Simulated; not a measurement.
A run on BaO (P6_3/mmc) from a database of computed structures left the output below. The starting cell comes from a relaxation with PBE.

The cell given to it:
```xyz
4
Lattice="3.8129 0.0000 0.0000 -1.9065 3.3021 0.0000 0.0000 0.0000 6.6434" Properties=species:S:1:pos:R:3 pbc="T T T"
Ba    0.0000    2.2014    1.6608
Ba    1.9065    1.1007    4.9825
O     0.0000    0.0000    3.3217
O     0.0000    0.0000    0.0000
```

The log, with set-up remarks and timings taken out:
```
Functional definition: SPW92
Crystal: 4 atoms, lattice volume = 83.644 Å³
Basis set: ecut = 420 eV, 1631 PW (Γ)
Bands: 20, of which v1, the nominal top of the filled ones, is band 16 counted from 1 (15 counted from 0)
Symmetry: 24 space group operations
Space group: P63/mmc (ITA 194)
k-points: 57 of 576
preconditioner: auto → Resta (q_TF=auto, 2.325 Å⁻¹)  ε∞=4.4  [insulator: Δε(μ)=2.153 eV  σ=0.020 eV  ℏωp=21.5 eV]
SCF 1 converged in 6 iterations: F = -12675.104968 eV  dr2 = 2.75e-8
relax step 1: F+E_penalty+E_count = -12675.10496766 eV  P = -5.905 GPa  Ω = 83.644 Å³
SCF 2 converged in 6 iterations: F = -12675.173620 eV  dr2 = 7.52e-9
relax step 2: F+E_penalty+E_count = -12675.17362038 eV  P = +6.318 GPa  Ω = 72.315 Å³
SCF 3 converged in 6 iterations: F = -12675.247202 eV  dr2 = 4.34e-8
relax step 3: F+E_penalty+E_count = -12675.24720161 eV  P = -0.687 GPa  Ω = 77.703 Å³
SCF 4 converged in 5 iterations: F = -12675.249125 eV  dr2 = 5.29e-8
relax step 4: F+E_penalty+E_count = -12675.24912461 eV  P = -0.135 GPa  Ω = 77.265 Å³
SCF 5 converged in 4 iterations: F = -12675.250602 eV  dr2 = 3.30e-7
relax step 5: F+E_penalty+E_count = -12675.25060192 eV  P = -0.014 GPa  Ω = 77.118 Å³
SCF 6 converged in 6 iterations: F = -12675.239312 eV  dr2 = 2.81e-11
relax step 6: F+E_penalty+E_count = -12675.23931216 eV  P = -0.272 GPa  Ω = 77.118 Å³  (SCF on a basis re-selected at this cell)
SCF 7 converged in 4 iterations: F = -12675.240166 eV  dr2 = 1.44e-8
relax step 7: F+E_penalty+E_count = -12675.24016597 eV  P = -0.006 GPa  Ω = 76.878 Å³
SCF 8 converged in 6 iterations: F = -12675.239539 eV  dr2 = 8.10e-12
relax step 8: F+E_penalty+E_count = -12675.23953938 eV  P = -0.014 GPa  Ω = 76.878 Å³  (SCF on a basis re-selected at this cell)
SCF converged after 6 iterations
Free energy (F): -12675.239539 eV
Fermi energy:    10.666792 eV
--- Stress (GPa, compression-positive) ---
       -0.015852       0.000000       0.000000
        0.000000      -0.015852       0.000000
        0.000000       0.000000      -0.010158
  P = ⅓ Tr σ = -0.0140 GPa (-0.140 kbar)
--- Relaxed structure (6 steps of the walk, 6 accepted, 2 SCFs on fresh bases) ---
  F+E_penalty+E_count = -12675.23953938 eV
  cell:  # Å, volume = 76.8777 Å³
    - [3.703477, 0.000000, 0.000000]
    - [-1.851738, 3.207305, 0.000000]
    - [0.000000, 0.000000, 6.472177]
  atoms:
    - { symbol: Ba, position: [0.333333, 0.666667, 0.250000] }
    - { symbol: Ba, position: [0.666667, 0.333333, 0.750000] }
    - { symbol: O, position: [0.000000, 0.000000, 0.500000] }
    - { symbol: O, position: [0.000000, 0.000000, 0.000000] }
```

**Question.** Reconstruct the input.

**Answer.**
```yaml
crystal:
  # lattice and atoms as above
kpoints:
  mp_grid: { grid: [12, 12, 4] }
hamiltonian:
  xc: lda
scf:
  occupations: { method: fermi_dirac, width: 0.02 }
relax:
  f_tol: 0.005
  cell: {}
```
The relax steps with a changing cell volume need the relax block with cell. Not every key shows in the log; this is the file that was used.

Run as `dft run input.yaml --threads 2 --pin off --max-ram 2211MiB --backend cpu --events-out ev --progress --plain --runs-dir out`. Wall time 15 s on 2 threads of Arm Neoverse V2 (shared host); peak host memory 0.39 GiB.

Spin-unpolarised throughout; all numbers are computed.
